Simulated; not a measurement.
**TePtSe: one contact scaled**

The task here is to estimate one member of a computed series from the others.

Method: DFT PBE, with the methods named in each step.

2 further runs of the same task are left out: 2 that didn't finish.

**The structure to begin with**

The structure is trigonal, space group P3m1 (No. 156). Conventional cell: a = 3.908 Å, b = 3.908 Å, c = 5.342 Å, α = 90.00°, β = 90.00°, γ = 120.00°. Around Te (site symmetry 3m) lie 3 Pt at 2.65 Å. Pt (site symmetry 3m) has 3 Se at 2.59 Å and 3 Te at 2.65 Å as nearest neighbours. Around Se (site symmetry 3m) lie 3 Pt at 2.59 Å.

Structure file:

```cif
data_structure
_symmetry_space_group_name_H-M 'P 1'
_symmetry_Int_Tables_number 1
_cell_length_a 3.9077
_cell_length_b 3.9077
_cell_length_c 5.3424
_cell_angle_alpha 90.000
_cell_angle_beta 90.000
_cell_angle_gamma 120.000
_cell_volume 70.65
loop_
_atom_site_label
_atom_site_type_symbol
_atom_site_fract_x
_atom_site_fract_y
_atom_site_fract_z
_atom_site_occupancy
Te1 Te 0.00000 0.00000 0.25261 1
Pt1 Pt 0.33333 0.66667 0.99249 1
Se1 Se 0.66667 0.33333 0.75490 1
```

Atoms are numbered in the order of the input: Te1, Pt2, Se3.

The first run:

The input, input.yaml:

```yaml
crystal:
  lattice:
    - [3.9076674072, 0.0, 0.0]
    - [-1.9538337036, 3.3841392442, 0.0]
    - [0.0, 0.0, 5.34241448]
  atoms:
    - { symbol: Te, position: [0.0, 0.0, 0.25261467] }
    - { symbol: Pt, position: [0.3333333333, 0.6666666667, 0.99248566] }
    - { symbol: Se, position: [0.6666666667, 0.3333333333, 0.75489867] }
kpoints:
  mp_grid: { grid: [9, 9, 6] }
scf:
  occupations: { method: fermi_dirac, width: 0.05 }
hamiltonian:
  xc: pbe
  pseudopotentials: { kind: paw }
output:
  forces: true
  stress: true
  eigenvalues: true
  efg: { contact_densities: true }
  populations: true
```

Command:

```sh
dft run input.yaml --threads 1 --pin off --max-ram 3072MiB --backend cpu --events-out ev --progress --plain --runs-dir out
```

Steps of the session up to this table: Shortest bond scaled by 1, PAW; Shortest bond scaled by 0.94, PAW; Shortest bond scaled by 0.88, PAW; Shortest bond scaled by 0.7, PAW; Shortest bond scaled by 0.58, PAW; Shortest bond scaled by 0.58, PAW (source dft).

One of the session's tables, all rows but one given; the rest of the session is left out.

| method | length (Å) | F from the given length (eV/cell) | force along the bond (eV/Å) | pressure (GPa) | largest force (eV/Å) |
| --- | --- | --- | --- | --- | --- |
| PAW | 1.501 | 23.558 | 102.364 | 126.22 | 102.722 |
| PAW | 1.812 | 6.038 | 27.242 | 42.29 | 27.258 |
| PAW | 2.278 | 0.477 | 3.613 | 6.51 | 3.860 |
| PAW | 2.433 | 0.102 | 1.404 | 3.30 | 1.548 |
| PAW | 2.589 | ? | ? | ? | ? |
| PAW (source dft) | 1.501 | – | 101.775 | 125.62 | 102.149 |

Q: Estimate the row for PAW, 2.589 from the others.

The run gave: F from the given length (eV/cell): 0.000; force along the bond (eV/Å): 0.004; pressure (GPa): 2.03; largest force (eV/Å): 0.251.

To keep in mind: Warnings in the runs' records: gradients without spin orbit.

Run times: 6 timed runs behind this (inputs of 3 atoms) took 14 to 73 s of wall time each (median 29 s), on one thread of Arm Neoverse V2. The hosts were shared with other jobs. The program was a development build.
